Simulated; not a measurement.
Runs of the program on PbS (Galena). Symmetry: Fm-3m, No. 225, cubic system. Conventional cell: a = 5.931 Å, b = 5.931 Å, c = 5.931 Å, α = 90.00°, β = 90.00°, γ = 90.00°. Around Pb (site symmetry m-3m) lie 6 S at 2.97 Å. S (site symmetry m-3m) has 6 Pb at 2.97 Å as nearest neighbours.

```tsv
task	level	cell	smearing	gap on the mesh (eV)	pressure (GPa)	relaxed volume (Å³/atom)
single point	PBE	as given	gaussian 0.03 eV	0.36	2.2	-
relaxation of cell and atoms	PBEsol+D4	relaxed	fermi-dirac 0.05 eV	-	0.0	(c)
relaxation of cell and atoms	PBEsol+D3(BJ)	relaxed	fermi-dirac 0.05 eV	-	0.0	24.78
relaxation of cell and atoms	BLYP+D3(BJ)	relaxed	fermi-dirac 0.05 eV	(a)	0.0	(d)
relaxation of cell and atoms	revPBE+D3(BJ)	relaxed	fermi-dirac 0.05 eV	0.40	0.0	25.90
single point	PBE	as given	gaussian 0.029 eV	0.36	2.2	-
relaxation of cell and atoms	BLYP+D4	relaxed	fermi-dirac 0.05 eV	0.77	0.0	28.76
relaxation of cell and atoms	RPBE+D3(BJ)	relaxed	fermi-dirac 0.05 eV	-	0.0	21.74
relaxation of cell and atoms	RPBE+D4	relaxed	fermi-dirac 0.05 eV	(b)	0.0	26.23
relaxation of cell and atoms	revPBE+D4	relaxed	fermi-dirac 0.05 eV	0.44	0.0	26.19
```

Alike in all rows: potentials or basis built-in PAW; no spin polarisation; k mesh 8 × 8 × 8; cutoff (eV) 420.

Q: Estimate the missing entries.

A: (a) 0.55; (b) 0.47; (c) 25.15; (d) 26.55.

Caveats: the plane-wave basis is chosen anew once the cell has moved, so the energies of steps on either side of that aren't comparable (some runs); the PAW data sets come from PBE, with cores solved anew for the run's functional, which leaves a small shift of forces and pressure (some runs); spin-orbit coupling is left out, which as a rule narrows the gap of such compounds by several tenths of an eV (some runs); the volume moved by +10 % from the deposited cell, more than functionals usually miss (some runs); the volume moved by over 15 % (some runs); the volume moved by -17 % from the deposited cell, more than functionals usually miss (some runs).

A k mesh can miss the band edges, and the runs leave out spin-orbit coupling on Pb.

Run times: 10 timed runs behind this (inputs of 2 atoms) took 0.85 to 7.6 s of wall time each (median 3.3 s), on 2 threads of Arm Neoverse V1. Of these: PBE single point (2 runs), 0.85 s each; RPBE+D4 cell relaxation, 3.2 s; revPBE+D3(BJ) cell relaxation, 3.3 s; revPBE+D4 cell relaxation, 3.4 s; PBEsol+D4 cell relaxation, 3.6 s; BLYP+D4 cell relaxation, 7.6 s. Launch command: `dft run input.yaml --threads 2 --pin off --max-ram 5632MiB --backend cpu --events-out ev --progress --plain --runs-dir out`. This isn't a like-for-like benchmark. The hosts were shared, and the program was a development build.
